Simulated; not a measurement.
# CuCl: energy and pressure over a range of volumes

How stiff is CuCl, and at what volume does the pressure vanish? The cell is scaled evenly, atoms carried along, and solved with LAPW, PAW and all-electron datasets made for the crystal.

Program: an electronic-structure code. Level of theory: DFT r²SCAN, scalar-relativistic. These are calculated values, not measurements.

1 further run of the same task is left out (it didn't finish).

## (1) Starting point

Symmetry: R3m, No. 160, trigonal system. The conventional cell has a = 3.811 Å, b = 3.811 Å, c = 9.163 Å, α = 90.00°, β = 90.00°, γ = 120.00°. Cu (site symmetry 3m) has 4 Cl at 2.31 to 2.34 Å as nearest neighbours. Cl (site symmetry 3m) is surrounded by 4 Cu at 2.31 to 2.34 Å.

Structure file:

```cif
data_structure
_symmetry_space_group_name_H-M 'R3m:H'
_symmetry_Int_Tables_number 160
_cell_length_a 3.8106
_cell_length_b 3.8106
_cell_length_c 9.1630
_cell_angle_alpha 90.000
_cell_angle_beta 90.000
_cell_angle_gamma 120.000
_cell_volume 115.23
loop_
_atom_site_label
_atom_site_type_symbol
_atom_site_symmetry_multiplicity
_atom_site_Wyckoff_symbol
_atom_site_fract_x
_atom_site_fract_y
_atom_site_fract_z
_atom_site_occupancy
Cu1 Cu 3 a 0.33333 0.66667 0.67797 1
Cl1 Cl 3 a 0.33333 0.66667 0.42236 1
```

The file gives the conventional cell by its symmetry; the runs use the cell typed in the input.

The cell is one relaxed in the Materials Project, used as it stands.

Atoms are numbered in the order of the input: Cu1, Cl2.

## (2) Volume × 0.9405, LAPW

input.yaml reads:

```yaml
crystal:
  lattice:
    - [1.86673397, 1.0777593601, 2.9925127928]
    - [-1.86673397, 1.0777593601, 2.9925127928]
    - [0.0, -2.1555187202, 2.9925127928]
  atoms:
    - { symbol: Cu, position: [0.01130603, 0.01130603, 0.01130603] }
    - { symbol: Cl, position: [0.75569264, 0.75569264, 0.75569264] }
kpoints:
  mp_grid: { grid: [10, 10, 10] }
scf:
  occupations: { method: fermi_dirac, width: 0.03 }
hamiltonian:
  xc: r2scan
  pseudopotentials: { kind: all_electron, lapw: { basis_error: 0.001 } }
output:
  forces: true
  stress: true
  eigenvalues: true
```

The run is started by

```
$ dft run input.yaml --threads 1 --pin off --max-ram 2048MiB --backend cpu --events-out ev --progress --plain --runs-dir out
```

What it wrote, shortened:

```text
LAPW: plane waves up to 8.969 Å⁻¹, error target 1.0e-3 eV per atom; small_component_spin mean_spin; Cl in spheres of 1.009 Å, 15 of its electrons in bands, Dirac shells []; Cu in spheres of 1.257 Å, 19 of its electrons in bands, Dirac shells []
[...]
Pseudopotentials: kind: all_electron
Pseudopotential: Cu, LAPW, valence charge 19, Koelling and Harmon's equation, gaussian nucleus
Pseudopotential: Cl, LAPW, valence charge 15, Koelling and Harmon's equation, gaussian nucleus
Functional definition: r2SCAN
[...]
Crystal: 2 atoms, lattice volume = 36.124 Å³
Basis set: ecut = 306.46427204345383 eV, 435 PW (Γ), exchange–correlation at level 3
Bands: 21, of which v1, the nominal top of the filled ones, is band 17 counted from 1 (16 counted from 0)
Symmetry: 6 space group operations
Space group: R3m (ITA 160), of the structure as read, at distance tolerance 3.3e-5 Å
k-points: 116 of 1000 (time reversal used)
[...]
SCF iter   1: F=—  HF=-57605.254863 eV  |F-HF|=—  |Δ(HF+E_count)|=         —  Δρ=2.37e-2  dr2=2.80e-1  dr2_τ=2.06e-1  ethr=8.21e-4  ⟨swp⟩=2.0  Hψ=16818  notcnv=0
[...]
the basis was enlarged: its passes take 2.9 MiB over the memory plan, 1 of 1 planned eigensolver slots
[...]
SCF iter   7: F=-57605.176490 eV  HF=-57605.176490 eV  |F-HF|=1.15e-8  |Δ(HF+E_count)|=   7.18e-7  Δρ=3.61e-6  dr2=2.86e-9  dr2_τ=2.92e-9  ethr=7.15e-10  ⟨swp⟩=3.0  Hψ=7637  notcnv=0
[...]
SCF converged after 7 iterations
Free energy (F): -57605.176490 eV
[...]
E sigma→0 (E₀):  -57605.176490 eV
Fermi energy:    9.414171 eV
[...]
--- Forces (eV/Å), atoms counted from 1 ---
  atom   1  Cu     0.00000000    -0.00000000    -0.02627077
  atom   2  Cl     0.00000000     0.00000000     0.02627712
[...]
--- Stress (GPa, compression-positive) ---
        4.029183       0.000000       0.000000
        0.000000       4.029183       0.000000
        0.000000      -0.000000       3.963105
  P = ⅓ Tr σ = 4.0072 GPa (40.072 kbar)
--- Band table (eV; the first three rows and the last of 116) ---
  k-point 0: bands = ["-244.1001", "-180.8588", "-180.8588", "-180.8529", "-106.2853", "-62.1686", "-62.1686", "-62.1630", "-9.5265", "3.1587", "3.1587", "3.3338", "7.0214", "7.0214", "8.7670", "8.8486", "8.8486", "9.9392", "15.8058", "15.8058", "16.1183"]
[...]
```

It took 45 s on 1 thread, shared host.

This run gives: pressure 4.01 GPa; gap on the k mesh 1.09 eV; largest force 0.026 eV/Å.

## (3) Volume × 0.9405, PAW

input.yaml: that of step 2 with these lines changed.

```diff
@@ -14,3 +14,3 @@
   xc: r2scan
-  pseudopotentials: { kind: all_electron, lapw: { basis_error: 0.001 } }
+  pseudopotentials: { kind: paw }
 output:
@@ -19 +19,2 @@
   eigenvalues: true
+  efg: { contact_densities: true }
```

The run is started by

```
$ dft run input.yaml --threads 1 --pin off --max-ram 2048MiB --backend cpu --events-out ev --progress --plain --runs-dir out
```

What it wrote, shortened:

```text
[...]
Pseudopotentials: kind: paw
Pseudopotential: Cu, paw, valence charge 19, recommended cutoff 500 eV (meta_gga)
Pseudopotential: Cl, paw, valence charge 7, recommended cutoff 500 eV (meta_gga)
Functional definition: r2SCAN
[...]
Crystal: 2 atoms, lattice volume = 36.124 Å³
Basis set: ecut = 500 eV, 929 PW (Γ), exchange–correlation on 108×108×108 points (64 copies of the dense FFT grid, shifted against one another)
Bands: 17, of which v1, the nominal top of the filled ones, is band 13 counted from 1 (12 counted from 0)
Symmetry: 6 space group operations
Space group: R3m (ITA 160), of the structure as read, at distance tolerance 3.3e-5 Å
k-points: 116 of 1000 (time reversal used)
[...]
SCF iter   1: F=—  HF=-7715.850937 eV  |F-HF|=—  |Δ(HF+E_count)|=         —  Δρ=2.57e-2  dr2=1.37e-1  dr2_τ=2.73e-3  ethr=1.77e-3  ⟨swp⟩=5.7  Hψ=10419  notcnv=0
[...]
  atom   1  Cu    -0.00000000     0.00000000    -0.02608773
  atom   2  Cl    -0.00000000    -0.00000000     0.02608719
[...]
--- Stress (GPa, compression-positive) ---
        4.129670       0.000000       0.000000
        0.000000       4.129670       0.000000
        0.000000       0.000000       4.055818
  P = ⅓ Tr σ = 4.1051 GPa (41.051 kbar)
--- PAW observables at the nuclei: V_zz in 10²¹ V/m², potentials from the cell's mean, atoms counted from 1 ---
  atom   1  Cu V_zz =    +0.548655   η = 0.0000   by run symmetry: allowed
            electrostatic potential = -3755.994906 V   contact ρ = 147398.256215 e/Å³
  atom   2  Cl V_zz =    -0.952198   η = 0.0000   by run symmetry: allowed
            electrostatic potential = -1775.152757 V   contact ρ = 24059.303559 e/Å³
--- Band table (eV; the first three rows and the last of 116) ---
  k-point 0: bands = ["-106.6331", "-62.5198", "-62.5198", "-62.5135", "-9.8763", "2.8045", "2.8045", "2.9797", "6.6609", "6.6609", "8.4088", "8.4903", "8.4903", "9.5842", "15.4446", "15.4446", "15.7570"]
[...]
```

Run time: 16 s. Hardware: 1 thread, shared host.

Read from it: pressure 4.11 GPa; gap on the k mesh 1.09 eV; largest force 0.026 eV/Å; Vzz Cu1 0.55 (η = 0.00), Cl2 -0.95 (η = 0.00) (10²¹ V/m²).

## (4) Volume × 0.9405, crystal datasets

input.yaml: that of step 3 with these lines changed.

```diff
@@ -14,3 +14,3 @@
   xc: r2scan
-  pseudopotentials: { kind: paw }
+  pseudopotentials: { kind: all_electron, datasets: crystal }
 output:
```

The run is started by

```
$ dft run input.yaml --threads 1 --pin off --max-ram 2048MiB --backend cpu --events-out ev --progress --plain --runs-dir out
```

What it wrote, shortened:

```text
[...]
Pseudopotentials: kind: all_electron
Pseudopotential: Cu, paw, valence charge 19, recommended cutoff 320 eV (normal), Koelling and Harmon's equation, gaussian nucleus
Pseudopotential: Cl, paw, valence charge 7, recommended cutoff 320 eV (normal), Koelling and Harmon's equation, gaussian nucleus
Functional definition: r2SCAN
[...]
Crystal: 2 atoms, lattice volume = 36.124 Å³
Basis set: ecut = 320 eV, 483 PW (Γ), exchange–correlation on 90×90×90 points (27 copies of the dense FFT grid, shifted against one another)
Bands: 17, of which v1, the nominal top of the filled ones, is band 13 counted from 1 (12 counted from 0)
Symmetry: 6 space group operations
Space group: R3m (ITA 160), of the structure as read, at distance tolerance 3.3e-5 Å
k-points: 116 of 1000 (time reversal used)
[...]
--- Forces (eV/Å), atoms counted from 1 ---
  atom   1  Cu     0.00000000    -0.00000000    -0.02635824
  atom   2  Cl     0.00000000     0.00000000     0.02636178
[...]
--- Stress (GPa, compression-positive) ---
        4.035399       0.000000       0.000000
        0.000000       4.035399       0.000000
        0.000000      -0.000000       3.966904
  P = ⅓ Tr σ = 4.0126 GPa (40.126 kbar)
--- PAW observables at the nuclei: V_zz in 10²¹ V/m², potentials from the cell's mean, atoms counted from 1 ---
  atom   1  Cu V_zz =    +0.548837   η = 0.0000   by run symmetry: allowed
            electrostatic potential = -3755.837944 V   contact ρ = 147383.424643 e/Å³
  atom   2  Cl V_zz =    -0.948773   η = 0.0000   by run symmetry: allowed
            electrostatic potential = -1775.943455 V   contact ρ = 24076.145893 e/Å³
--- Band table (eV; the first three rows and the last of 116) ---
  k-point 0: bands = ["-106.2853", "-62.1686", "-62.1686", "-62.1630", "-9.5266", "3.1588", "3.1588", "3.3338", "7.0213", "7.0213", "8.7669", "8.8485", "8.8485", "9.9391", "15.8058"]
[...]
```

Wall time 62 s (1 thread, shared host).

This run gives: pressure 4.01 GPa; gap on the k mesh 1.09 eV; largest force 0.026 eV/Å; Vzz Cu1 0.55 (η = 0.00), Cl2 -0.95 (η = 0.00) (10²¹ V/m²).

## (5) Volume × 0.97, LAPW

input.yaml reads:

```yaml
crystal:
  lattice:
    - [1.8860508984, 1.0889119939, 3.0234792596]
    - [-1.8860508984, 1.0889119939, 3.0234792596]
    - [0.0, -2.1778239878, 3.0234792596]
  atoms:
    - { symbol: Cu, position: [0.01130603, 0.01130603, 0.01130603] }
    - { symbol: Cl, position: [0.75569264, 0.75569264, 0.75569264] }
kpoints:
  mp_grid: { grid: [10, 10, 10] }
scf:
  occupations: { method: fermi_dirac, width: 0.03 }
hamiltonian:
  xc: r2scan
  pseudopotentials: { kind: all_electron, lapw: { basis_error: 0.001 } }
output:
  forces: true
  stress: true
  eigenvalues: true
```

The run is started by

```
$ dft run input.yaml --threads 1 --pin off --max-ram 2048MiB --backend cpu --events-out ev --progress --plain --runs-dir out
```

What it wrote, shortened:

```text
LAPW: plane waves up to 8.870 Å⁻¹, error target 1.0e-3 eV per atom; small_component_spin mean_spin; Cl in spheres of 1.020 Å, 15 of its electrons in bands, Dirac shells []; Cu in spheres of 1.269 Å, 19 of its electrons in bands, Dirac shells []
[...]
Pseudopotentials: kind: all_electron
Pseudopotential: Cu, LAPW, valence charge 19, Koelling and Harmon's equation, gaussian nucleus
Pseudopotential: Cl, LAPW, valence charge 15, Koelling and Harmon's equation, gaussian nucleus
Functional definition: r2SCAN
[...]
Crystal: 2 atoms, lattice volume = 37.257 Å³
Basis set: ecut = 299.7507831315138 eV, 435 PW (Γ), exchange–correlation at level 3
Bands: 21, of which v1, the nominal top of the filled ones, is band 17 counted from 1 (16 counted from 0)
Symmetry: 6 space group operations
Space group: R3m (ITA 160), of the structure as read, at distance tolerance 3.3e-5 Å
[...]
the basis was enlarged: its passes take 1.2 MiB over the memory plan, 1 of 1 planned eigensolver slots
[...]
SCF iter   7: F=-57605.196800 eV  HF=-57605.196800 eV  |F-HF|=1.46e-8  |Δ(HF+E_count)|=   1.24e-6  Δρ=3.93e-6  dr2=3.56e-9  dr2_τ=3.07e-9  ethr=7.79e-10  ⟨swp⟩=3.0  Hψ=7679  notcnv=0
[...]
SCF converged after 7 iterations
Free energy (F): -57605.196800 eV
[...]
E sigma→0 (E₀):  -57605.196800 eV
Fermi energy:    8.922450 eV
[...]
--- Forces (eV/Å), atoms counted from 1 ---
  atom   1  Cu     0.00000000     0.00000000    -0.02301618
  atom   2  Cl    -0.00000000    -0.00000000     0.02302202
[...]
--- Stress (GPa, compression-positive) ---
        1.773967      -0.000000       0.000000
       -0.000000       1.773967       0.000000
        0.000000      -0.000000       1.874021
  P = ⅓ Tr σ = 1.8073 GPa (18.073 kbar)
--- Band table (eV; the first three rows and the last of 116) ---
[... band rows left out ...]
[...]
```

Wall time 49 s (1 thread, shared host).

Read from it: pressure 1.81 GPa; gap on the k mesh 1.02 eV; largest force 0.023 eV/Å.

## (6) Volume × 0.97, PAW

input.yaml: that of step 5 with these lines changed.

```diff
@@ -14,3 +14,3 @@
   xc: r2scan
-  pseudopotentials: { kind: all_electron, lapw: { basis_error: 0.001 } }
+  pseudopotentials: { kind: paw }
 output:
@@ -19 +19,2 @@
   eigenvalues: true
+  efg: { contact_densities: true }
```

The run is started by

```
$ dft run input.yaml --threads 1 --pin off --max-ram 2048MiB --backend cpu --events-out ev --progress --plain --runs-dir out
```

What it wrote, shortened:

```text
[...]
Pseudopotentials: kind: paw
Pseudopotential: Cu, paw, valence charge 19, recommended cutoff 500 eV (meta_gga)
Pseudopotential: Cl, paw, valence charge 7, recommended cutoff 500 eV (meta_gga)
Functional definition: r2SCAN
[...]
Crystal: 2 atoms, lattice volume = 37.257 Å³
Basis set: ecut = 500 eV, 941 PW (Γ), exchange–correlation on 120×120×120 points (64 copies of the dense FFT grid, shifted against one another)
Bands: 17, of which v1, the nominal top of the filled ones, is band 13 counted from 1 (12 counted from 0)
Symmetry: 6 space group operations
Space group: R3m (ITA 160), of the structure as read, at distance tolerance 3.3e-5 Å
k-points: 116 of 1000 (time reversal used)
[...]
SCF iter   1: F=—  HF=-7715.874143 eV  |F-HF|=—  |Δ(HF+E_count)|=         —  Δρ=2.59e-2  dr2=1.44e-1  dr2_τ=2.43e-3  ethr=1.77e-3  ⟨swp⟩=5.8  Hψ=10461  notcnv=0
[...]
  atom   1  Cu     0.00000000     0.00000000    -0.02303534
  atom   2  Cl    -0.00000000     0.00000000     0.02303634
[...]
--- Stress (GPa, compression-positive) ---
        1.867320      -0.000000       0.000000
        0.000000       1.867320      -0.000000
        0.000000       0.000000       1.958094
  P = ⅓ Tr σ = 1.8976 GPa (18.976 kbar)
--- PAW observables at the nuclei: V_zz in 10²¹ V/m², potentials from the cell's mean, atoms counted from 1 ---
  atom   1  Cu V_zz =    +0.528267   η = 0.0000   by run symmetry: allowed
            electrostatic potential = -3755.618227 V   contact ρ = 147396.969016 e/Å³
  atom   2  Cl V_zz =    -0.958799   η = 0.0000   by run symmetry: allowed
            electrostatic potential = -1774.762781 V   contact ρ = 24059.553523 e/Å³
--- Band table (eV; the first three rows and the last of 116) ---
  k-point 0: bands = ["-106.9678", "-62.8552", "-62.8552", "-62.8499", "-10.1404", "2.5142", "2.5142", "2.6842", "6.3348", "6.3348", "7.9655", "8.0436", "8.0436", "9.0646", "15.0188", "15.0188", "15.3213"]
[...]
```

Wall time 16 s (1 thread, shared host).

Result: pressure 1.90 GPa; gap on the k mesh 1.02 eV; largest force 0.023 eV/Å; Vzz Cu1 0.53 (η = 0.00), Cl2 -0.96 (η = 0.00) (10²¹ V/m²).

## (7) Volume × 1.03, LAPW

input.yaml reads:

```yaml
crystal:
  lattice:
    - [1.9241632051, 1.1109161444, 3.0845761096]
    - [-1.9241632051, 1.1109161444, 3.0845761096]
    - [0.0, -2.2218322889, 3.0845761096]
  atoms:
    - { symbol: Cu, position: [0.01130603, 0.01130603, 0.01130603] }
    - { symbol: Cl, position: [0.75569264, 0.75569264, 0.75569264] }
kpoints:
  mp_grid: { grid: [10, 10, 10] }
scf:
  occupations: { method: fermi_dirac, width: 0.03 }
hamiltonian:
  xc: r2scan
  pseudopotentials: { kind: all_electron, lapw: { basis_error: 0.001 } }
output:
  forces: true
  stress: true
  eigenvalues: true
```

The run is started by

```
$ dft run input.yaml --threads 1 --pin off --max-ram 2048MiB --backend cpu --events-out ev --progress --plain --runs-dir out
```

What it wrote, shortened:

```text
LAPW: plane waves up to 8.684 Å⁻¹, error target 1.0e-3 eV per atom; small_component_spin mean_spin; Cl in spheres of 1.044 Å, 15 of its electrons in bands, Dirac shells []; Cu in spheres of 1.292 Å, 19 of its electrons in bands, Dirac shells []
[...]
Pseudopotentials: kind: all_electron
Pseudopotential: Cu, LAPW, valence charge 19, Koelling and Harmon's equation, gaussian nucleus
Pseudopotential: Cl, LAPW, valence charge 15, Koelling and Harmon's equation, gaussian nucleus
Functional definition: r2SCAN
[...]
Crystal: 2 atoms, lattice volume = 39.561 Å³
Basis set: ecut = 287.3497542808229 eV, 435 PW (Γ), exchange–correlation at level 3
Bands: 21, of which v1, the nominal top of the filled ones, is band 17 counted from 1 (16 counted from 0)
Symmetry: 6 space group operations
Space group: R3m (ITA 160), of the structure as read, at distance tolerance 3.4e-5 Å
[...]
the basis was enlarged: its passes take 1.1 MiB over the memory plan, 1 of 1 planned eigensolver slots
[...]
SCF iter   7: F=-57605.196683 eV  HF=-57605.196683 eV  |F-HF|=2.40e-8  |Δ(HF+E_count)|=   3.30e-6  Δρ=4.59e-6  dr2=5.12e-9  dr2_τ=2.30e-9  ethr=1.26e-9  ⟨swp⟩=3.0  Hψ=7888  notcnv=0
[...]
SCF converged after 7 iterations
Free energy (F): -57605.196683 eV
[...]
E sigma→0 (E₀):  -57605.196683 eV
Fermi energy:    8.014507 eV
[...]
--- Forces (eV/Å), atoms counted from 1 ---
  atom   1  Cu     0.00000000     0.00000000    -0.01749905
  atom   2  Cl     0.00000000    -0.00000000     0.01750613
[...]
--- Stress (GPa, compression-positive) ---
       -1.735606       0.000000       0.000000
        0.000000      -1.735606      -0.000000
        0.000000      -0.000000      -1.375358
  P = ⅓ Tr σ = -1.6155 GPa (-16.155 kbar)
--- Band table (eV; the first three rows and the last of 116) ---
[... band rows left out ...]
[...]
```

Wall time 46 s (1 thread, shared host).

Read from it: pressure -1.62 GPa; gap on the k mesh 0.89 eV; largest force 0.018 eV/Å.

## (8) Volume × 1.03, PAW

input.yaml: that of step 7 with these lines changed.

```diff
@@ -14,3 +14,3 @@
   xc: r2scan
-  pseudopotentials: { kind: all_electron, lapw: { basis_error: 0.001 } }
+  pseudopotentials: { kind: paw }
 output:
@@ -19 +19,2 @@
   eigenvalues: true
+  efg: { contact_densities: true }
```

The run is started by

```
$ dft run input.yaml --threads 1 --pin off --max-ram 2048MiB --backend cpu --events-out ev --progress --plain --runs-dir out
```

What it wrote, shortened:

```text
[...]
Pseudopotentials: kind: paw
Pseudopotential: Cu, paw, valence charge 19, recommended cutoff 500 eV (meta_gga)
Pseudopotential: Cl, paw, valence charge 7, recommended cutoff 500 eV (meta_gga)
Functional definition: r2SCAN
[...]
Crystal: 2 atoms, lattice volume = 39.561 Å³
Basis set: ecut = 500 eV, 959 PW (Γ), exchange–correlation on 120×120×120 points (64 copies of the dense FFT grid, shifted against one another)
Bands: 17, of which v1, the nominal top of the filled ones, is band 13 counted from 1 (12 counted from 0)
Symmetry: 6 space group operations
Space group: R3m (ITA 160), of the structure as read, at distance tolerance 3.4e-5 Å
k-points: 116 of 1000 (time reversal used)
[...]
SCF iter   1: F=—  HF=-7715.879191 eV  |F-HF|=—  |Δ(HF+E_count)|=         —  Δρ=2.63e-2  dr2=1.56e-1  dr2_τ=2.01e-3  ethr=1.77e-3  ⟨swp⟩=5.7  Hψ=10332  notcnv=0
[...]
  atom   1  Cu     0.00000000     0.00000000    -0.01774305
  atom   2  Cl     0.00000000    -0.00000000     0.01774037
[...]
--- Stress (GPa, compression-positive) ---
       -1.658689       0.000000      -0.000000
       -0.000000      -1.658689      -0.000000
       -0.000000      -0.000000      -1.308239
  P = ⅓ Tr σ = -1.5419 GPa (-15.419 kbar)
--- PAW observables at the nuclei: V_zz in 10²¹ V/m², potentials from the cell's mean, atoms counted from 1 ---
  atom   1  Cu V_zz =    +0.486845   η = 0.0000   by run symmetry: allowed
            electrostatic potential = -3754.915039 V   contact ρ = 147394.603217 e/Å³
  atom   2  Cl V_zz =    -0.969102   η = 0.0000   by run symmetry: allowed
            electrostatic potential = -1774.049658 V   contact ρ = 24060.012224 e/Å³
--- Band table (eV; the first three rows and the last of 116) ---
  k-point 0: bands = ["-107.5970", "-63.4859", "-63.4859", "-63.4824", "-10.6324", "1.9737", "1.9737", "2.1339", "5.7204", "5.7204", "7.1438", "7.2156", "7.2156", "8.1084", "14.2240", "14.2240", "14.5083"]
[...]
```

Run time: 17 s. Hardware: 1 thread, shared host.

Read from it: pressure -1.54 GPa; gap on the k mesh 0.89 eV; largest force 0.018 eV/Å; Vzz Cu1 0.49 (η = 0.00), Cl2 -0.97 (η = 0.00) (10²¹ V/m²).

[end of part 1 of 2]
